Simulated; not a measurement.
# MnRh (Pm-3m): reference runs

Aim: a first look at MnRh with PBEsol, on the cell as given and on a disturbed one.

Program: an electronic-structure code. These are calculated values, not measurements. Logs are shortened: lines on timing, memory, paths and dates and some standing lists are left out, and cuts for length are marked.

## (1) The crystal as given

Symmetry: Pm-3m, No. 221, cubic system. Conventional cell: a = 3.044 Å, b = 3.044 Å, c = 3.044 Å, α = 90.00°, β = 90.00°, γ = 90.00°. Rh (site symmetry m-3m) has 8 Mn at 2.64 Å as nearest neighbours. Around Mn (site symmetry m-3m) lie 8 Rh at 2.64 Å.

## (2) Single point, PBEsol, collinear spin, ferromagnetic start

The input, input.yaml:

```yaml
crystal:
  lattice:
    - [3.044, 0.0, 0.0]
    - [0.0, 3.044, 0.0]
    - [0.0, 0.0, 3.044]
  atoms:
    - { symbol: Rh, position: [0.5, 0.5, 0.5], spin: 0.6 }
    - { symbol: Mn, position: [0.0, 0.0, 0.0], spin: 4.0 }
hamiltonian:
  xc: pbesol
  pseudopotentials: { kind: paw }
magnetization:
  spin_polarized: true
kpoints:
  mp_grid: { grid: [9, 9, 9] }
scf:
  occupations: { method: fermi_dirac, width: 0.05 }
output:
  forces: true
  stress: true
  eigenvalues: true
```

Potentials or basis: built-in PAW.

Launch:

```sh
> dft run input.yaml --threads 2 --pin off --max-ram 5632MiB --backend cpu --events-out ev --progress --plain --runs-dir out
```

Standard output:

```text
Warning: RAYON_NUM_THREADS=2 ignored (pool sized by the plan → 2); use --threads N
Engine: dft, aarch64-unknown-linux-gnu
Pseudopotentials: kind: paw
Pseudopotential: Rh, paw, valence charge 17, recommended cutoff 420 eV (normal), Rh.paw
Pseudopotential: Mn, paw, valence charge 15, recommended cutoff 420 eV (normal), Mn.paw
Functional definition: PBEsol
  exchange = pbesol_x
  correlation = pbesol_c
Crystal: 2 atoms, lattice volume = 28.206 Å³
Basis set: ecut = 420 eV, 515 PW (Γ), exchange–correlation on 48×48×48 points (8 copies of the dense FFT grid, shifted against one another)
Bands: 23, of which v1, the nominal top of the filled ones, is band 16 counted from 1 (15 counted from 0)
Symmetry: 48 space group operations
Space group: Pm-3m (ITA 221), of the structure as read, at distance tolerance 3.0e-5 Å
Magnetic group: BNS 221.92 (UNI 1594), of the structure as read, at distance tolerance 3.0e-5 Å
k-points: 35 of 729
Non-local potential: Rh, projectors of the file, l = 0: 3, l = 1: 2, l = 2: 2, l = 3: 1
Non-local potential: Mn, projectors of the file, l = 0: 3, l = 1: 2, l = 2: 3, l = 3: 1
PAW form: soft (Blöchl's): semilocal exchange-correlation on the pseudo side does not see the compensation charge
PAW frozen core: Rh, regenerated for the run's functional, and the local potential with it (the file was generated under x = pbe(κ = 0.804, μ = 0.2195149727645171), c = pbe(β = 0.06672455060314922))
PAW frozen core: Mn, regenerated for the run's functional, and the local potential with it (the file was generated under x = pbe(κ = 0.804, μ = 0.2195149727645171), c = pbe(β = 0.06672455060314922))
PAW one-centre angular grid: Rh, 590 points (default); XC on 64 Gauss nodes
PAW one-centre angular grid: Mn, 590 points (default); XC on 64 Gauss nodes
Initial density: superposition of atomic densities (chi_scale 0.1, normalization cell)
Starting moments: Σ|m| = 4.6 μB on 2 of 2 sites
Initial wavefunctions: pseudopotential atomic-orbital guess
Functional: x = pbesol(κ = 0.804, μ = 0.12345679012345678), c = pbesol(β = 0.046)
SCF iter   1: F=—  HF=-10208.506167 eV  |F-HF|=—  |Δ(HF+E_count)|=         —  Δρ=6.08e-2 (↑6.08e-2 ↓5.61e-2)  dr2=3.02e0  dr2_m=2.35e-1  M=3.970 μB ∫|m|=3.990 μB  β_m=0.30  ethr=3.10e-3  ⟨swp⟩=4.7  Hψ=6118  notcnv=0
Mixer restart at iter 1: flushing history
preconditioner: auto → none  [metal: Δε(μ)=0.038 eV  Ē_g=8.814 eV  σ=0.050 eV  W_gap=0.18  n_scr=6 (ndim 8)  ℏωp=28.0 eV  f_vac=0.000  D(μ)=1.36/eV (n_scr^D=18)  sad-step TF]
SCF iter   2: F=—  HF=-10207.689136 eV  |F-HF|=—  |Δ(HF+E_count)|=   8.17e-1  Δρ=3.55e-2 (↑3.26e-2 ↓3.55e-2)  dr2=1.14e0  dr2_m=7.66e-2  M=3.986 μB ∫|m|=4.017 μB  β_m=0.49  ethr=3.10e-3  ⟨swp⟩=2.1  Hψ=2663  notcnv=0  defer=69
SCF iter   3: F=—  HF=-10207.605020 eV  |F-HF|=—  |Δ(HF+E_count)|=   8.41e-2  Δρ=2.04e-2 (↑2.04e-2 ↓1.39e-2)  dr2=3.21e-1  dr2_m=7.87e-3  M=4.048 μB ∫|m|=4.086 μB  β_m=0.39  ethr=3.10e-3  ⟨swp⟩=2.4  Hψ=2679  notcnv=0  defer=69
SCF iter   4: F=—  HF=-10207.542454 eV  |F-HF|=—  |Δ(HF+E_count)|=   6.26e-2  Δρ=8.89e-3 (↑8.89e-3 ↓5.89e-3)  dr2=1.59e-2  dr2_m=6.65e-3  M=4.067 μB ∫|m|=4.106 μB  β_m=0.51  ethr=1.00e-3  ⟨swp⟩=2.3  Hψ=2669  notcnv=0  defer=71
SCF iter   5: F=—  HF=-10207.586876 eV  |F-HF|=—  |Δ(HF+E_count)|=   4.44e-2  Δρ=3.13e-3 (↑3.13e-3 ↓1.97e-3)  dr2=3.00e-3  dr2_m=8.54e-4  M=4.077 μB ∫|m|=4.120 μB  β_m=0.73  ethr=4.97e-5  ⟨swp⟩=2.0  Hψ=3042  notcnv=0  defer=71
SCF iter   6: F=—  HF=-10207.595745 eV  |F-HF|=—  |Δ(HF+E_count)|=   8.87e-3  Δρ=1.42e-3 (↑1.42e-3 ↓9.71e-4)  dr2=8.86e-4  dr2_m=1.52e-4  M=4.080 μB ∫|m|=4.126 μB  β_m=0.84  ethr=9.38e-6  ⟨swp⟩=2.1  Hψ=2508  notcnv=0  defer=71
SCF iter   7: F=—  HF=-10207.596391 eV  |F-HF|=—  |Δ(HF+E_count)|=   6.46e-4  Δρ=3.93e-4 (↑3.78e-4 ↓3.93e-4)  dr2=2.04e-5  dr2_m=3.23e-5  M=4.078 μB ∫|m|=4.127 μB  β_m=0.92  ethr=2.77e-6  ⟨swp⟩=2.0  Hψ=2527  notcnv=0  defer=71
SCF iter   8: F=—  HF=-10207.596380 eV  |F-HF|=—  |Δ(HF+E_count)|=   1.15e-5  Δρ=1.30e-4 (↑1.30e-4 ↓1.23e-4)  dr2=2.32e-5  dr2_m=2.89e-7  M=4.079 μB ∫|m|=4.127 μB  β_m=0.80  ethr=6.39e-8  ⟨swp⟩=2.0  Hψ=2492  notcnv=0  defer=71
SCF iter   9: F=—  HF=-10207.596379 eV  |F-HF|=—  |Δ(HF+E_count)|=   8.11e-7  Δρ=4.58e-5 (↑4.36e-5 ↓4.58e-5)  dr2=2.70e-6  dr2_m=4.90e-8  M=4.079 μB ∫|m|=4.127 μB  β_m=0.90  ethr=6.39e-8  ⟨swp⟩=1.9  Hψ=1879  notcnv=0  defer=71
SCF iter  10: F=—  HF=-10207.596379 eV  |F-HF|=—  |Δ(HF+E_count)|=   1.83e-7  Δρ=4.66e-6 (↑4.66e-6 ↓1.96e-6)  dr2=9.00e-9  dr2_m=6.80e-10  M=4.079 μB ∫|m|=4.127 μB  β_m=0.86  ethr=8.44e-9  ⟨swp⟩=2.1  Hψ=2076  notcnv=0  defer=71
SCF iter  11: F=-10207.596379 eV  HF=-10207.596379 eV  |F-HF|=9.79e-10  |Δ(HF+E_count)|=   1.71e-9  Δρ=1.09e-6 (↑1.09e-6 ↓9.59e-7)  dr2=1.08e-9  dr2_m=3.58e-11  M=4.079 μB ∫|m|=4.127 μB  ethr=2.81e-11  ⟨swp⟩=4.7  Hψ=5747  notcnv=0
SCF 1 converged in 11 iterations: F = -10207.596379 eV  dr2 = 1.08e-9
SCF converged after 11 iterations
Magnetization: 4.0789 μB (18.0394 up, 13.9606 down)
Absolute magnetization: 4.1258 μB (∫|ρ↑−ρ↓|, with the PAW one-centre terms)
Spin contamination: 0.1141 ħ² per cell (⟨S²⟩ above its minimum at these occupations)
Per-site moments (μB) at R_I (Å): [(0.5083898268301017, 1.0874247982619303), (3.4572691371182223, 1.0874247982619303)]
Free energy (F): -10207.596379 eV
Harris-Foulkes:  -10207.596379 eV  (|F-HF|=9.79e-10)
Internal energy: -10207.580210 eV  (E = F + TS)
E sigma→0 (E₀):  -10207.588294 eV
Entropy (-TS):   -0.016168 eV (-8.084 meV/atom)
Fermi energy:    18.181952 eV
--- Per-component energies (eV) ---
  E_band       = -336.471645
  E_kinetic    = 873.629113
  E_local      = -3460.023042  (includes V_loc(G=0)·N_el)
  E_nonlocal   = 603.898376
  E_hartree    = 1319.459584
  E_xc         = -332.044066
  E_vxc        = -421.123905  (∫ρ·V_xc dr)
  E_paw        = -4796.176678  (= ΣΔE_a)
  E_vpaw       = -571.773316  (= ΣTr[D̂ρ^β])
  E_aug_tail   = 0.000819  (compensation charges beyond the density's cutoff)
  E_ewald      = -4416.770166
  E_core_change = 0.445850  (= ΣΔE_core)
  E_smearing   = -0.016168  (= −TS)
  E_closure    = -0.000000  (closes the sum)
  Σ components = -10207.596379   (vs F -10207.596379, Δ=0.00e0)
--- Forces (eV/Å), atoms counted from 1 ---
  atom   1  Rh     0.00000000     0.00000000     0.00000000
  atom   2  Mn    -0.00000000     0.00000000     0.00000000
  max |Σ_I F_I| component: 8.68e-30 eV/Å
--- Stress (GPa, compression-positive) ---
      -10.181593       0.000000       0.000000
        0.000000     -10.181593       0.000000
        0.000000       0.000000     -10.181593
  P = ⅓ Tr σ = -10.1816 GPa (-101.816 kbar)
--- Band table (eV; the first three rows and the last of 70) ---
  k-point 0 ↑: bands = ["-62.4420", "-60.2139", "-31.2803", "-31.2803", "-31.2803", "-28.0785", "-28.0785", "-28.0785", "10.2657", "12.9420", "12.9420", "15.5469", "15.5469", "15.5469", "17.0970", "17.0970", "18.4648", "18.4648", "18.4648", "26.6487", "26.6487", "26.6487", "33.8447"]
  k-point 1 ↑: bands = ["-62.4414", "-60.2133", "-31.2848", "-31.2790", "-31.2790", "-28.0925", "-28.0786", "-28.0786", "10.5035", "13.0515", "13.0811", "15.5458", "15.5458", "15.6237", "16.9597", "17.1507", "18.1858", "18.1858", "18.3705", "25.4955", "27.1892", "27.1892", "33.6205"]
  k-point 2 ↑: bands = ["-62.4399", "-60.2118", "-31.2962", "-31.2758", "-31.2758", "-28.1278", "-28.0790", "-28.0790", "11.1794", "13.3708", "13.4380", "15.5637", "15.5637", "15.8459", "16.5686", "17.3010", "17.5457", "17.5457", "18.1040", "23.2586", "28.6007", "28.6007", "33.1025"]
  k-point 34 ↓: bands = ["-59.7723", "-58.6501", "-27.7824", "-27.7563", "-27.7563", "-27.5946", "-27.5946", "-27.5681", "14.4578", "14.5652", "14.5652", "17.2158", "17.2158", "17.2663", "18.7165", "18.7165", "20.7635", "20.7635", "25.5356", "26.8284", "26.8284", "27.3193", "28.5738"]
```

Wall time 2.5 s (2 threads of Arm Neoverse V2, shared host); peak memory 0.32 GiB.

Results:

- Free energy: -10207.5964 eV
- Pressure: -10.2 GPa
- Band gap on the k mesh: none (metal or under the smearing width)
- Net moment: 4.08 μB per cell
- Absolute moment: 4.13 μB per cell
- Site moments: Rh +0.51; Mn +3.46 μB

Caveat: the PAW data sets come from PBE, with cores solved anew for the run's functional, which leaves a small shift of forces and pressure.

## (3) Single point, PBEsol, collinear spin, ferromagnetic start (atoms moved at random, drawn with an rms of 0.05 Å)

Changes to input.yaml since step 2:

```diff
@@ -6,4 +6,4 @@
   atoms:
-    - { symbol: Rh, position: [0.5, 0.5, 0.5], spin: 0.6 }
-    - { symbol: Mn, position: [0.0, 0.0, 0.0], spin: 4.0 }
+    - { symbol: Rh, position: [0.517245, 0.489064, 0.511209], spin: 0.6 }
+    - { symbol: Mn, position: [-0.004381, -0.015615, 0.010421], spin: 4.0 }
 hamiltonian:
```

Potentials or basis: built-in PAW.

Launch:

```sh
> dft run input.yaml --threads 2 --pin off --max-ram 5632MiB --backend cpu --events-out ev --progress --plain --runs-dir out
```

Standard output:

```text
Warning: RAYON_NUM_THREADS=2 ignored (pool sized by the plan → 2); use --threads N
Engine: dft, aarch64-unknown-linux-gnu
Pseudopotentials: kind: paw
Pseudopotential: Rh, paw, valence charge 17, recommended cutoff 420 eV (normal), Rh.paw
Pseudopotential: Mn, paw, valence charge 15, recommended cutoff 420 eV (normal), Mn.paw
Functional definition: PBEsol
  exchange = pbesol_x
  correlation = pbesol_c
Crystal: 2 atoms, lattice volume = 28.206 Å³
Basis set: ecut = 420 eV, 515 PW (Γ), exchange–correlation on 48×48×48 points (8 copies of the dense FFT grid, shifted against one another)
[... 53 lines left out ...]
  E_ewald      = -4415.533125
  E_core_change = 0.445850  (= ΣΔE_core)
  E_smearing   = -0.016182  (= −TS)
  E_closure    = 0.000000  (closes the sum)
  Σ components = -10207.583926   (vs F -10207.583926, Δ=0.00e0)
--- Forces (eV/Å), atoms counted from 1 ---
  atom   1  Rh    -0.36018931    -0.07888954    -0.01329397
  atom   2  Mn     0.36017372     0.07888155     0.01329235
  max |Σ_I F_I| component: 1.56e-5 eV/Å
--- Stress (GPa, compression-positive) ---
      -10.068669       0.072730       0.012250
        0.072730      -9.826171       0.002684
        0.012250       0.002684      -9.814863
  P = ⅓ Tr σ = -9.9032 GPa (-99.032 kbar)
--- Band table (eV; the first three rows and the last of 730) ---
  k-point 0 ↑: bands = ["-62.4398", "-60.2159", "-31.2789", "-31.2782", "-31.2782", "-28.0817", "-28.0815", "-28.0792", "10.2677", "12.9310", "12.9496", "15.5316", "15.5535", "15.5540", "17.0771", "17.1052", "18.4509", "18.4513", "18.4770", "26.6525", "26.6542", "26.6886", "33.8299"]
  k-point 1 ↑: bands = ["-62.4391", "-60.2153", "-31.2828", "-31.2777", "-31.2769", "-28.0955", "-28.0819", "-28.0793", "10.5056", "13.0506", "13.0771", "15.5294", "15.5545", "15.6279", "16.9367", "17.1526", "18.1873", "18.1995", "18.3606", "25.4969", "27.1945", "27.2216", "33.6080"]
  k-point 2 ↑: bands = ["-62.4376", "-60.2138", "-31.2942", "-31.2745", "-31.2736", "-28.1308", "-28.0823", "-28.0796", "11.1817", "13.3658", "13.4335", "15.5442", "15.5778", "15.8412", "16.5239", "17.2976", "17.5660", "17.5850", "18.1035", "23.2586", "28.6045", "28.6145", "33.0933"]
  k-point 364 ↓: bands = ["-59.7852", "-58.6582", "-27.8201", "-27.7456", "-27.6812", "-27.5495", "-27.5423", "-27.4948", "13.8464", "14.7175", "15.1914", "15.8837", "16.6134", "16.8109", "18.7859", "19.1437", "19.3506", "20.0398", "20.3749", "21.5105", "31.3898", "31.6120", "33.1503"]
```

It took 35 s on 2 threads of Arm Neoverse V2, shared host; peak memory 0.68 GiB.

What came out:

- Free energy: -10207.5839 eV
- Pressure: -9.9 GPa
- Largest force: 0.369 eV/Å
- Band gap on the k mesh: none (metal or under the smearing width)
- Net moment: 4.08 μB per cell
- Absolute moment: 4.13 μB per cell
- Site moments: Rh +0.51; Mn +3.44 μB

Forces in eV/Å, atoms in the order of the input:
```
Rh  -0.360 -0.079 -0.013
Mn   0.360  0.079  0.013
```

Stress tensor (GPa, compression positive):
```
-10.07   0.07   0.01
  0.07  -9.83   0.00
  0.01   0.00  -9.81
```

Caveat: the PAW data sets come from PBE, with cores solved anew for the run's functional, which leaves a small shift of forces and pressure.
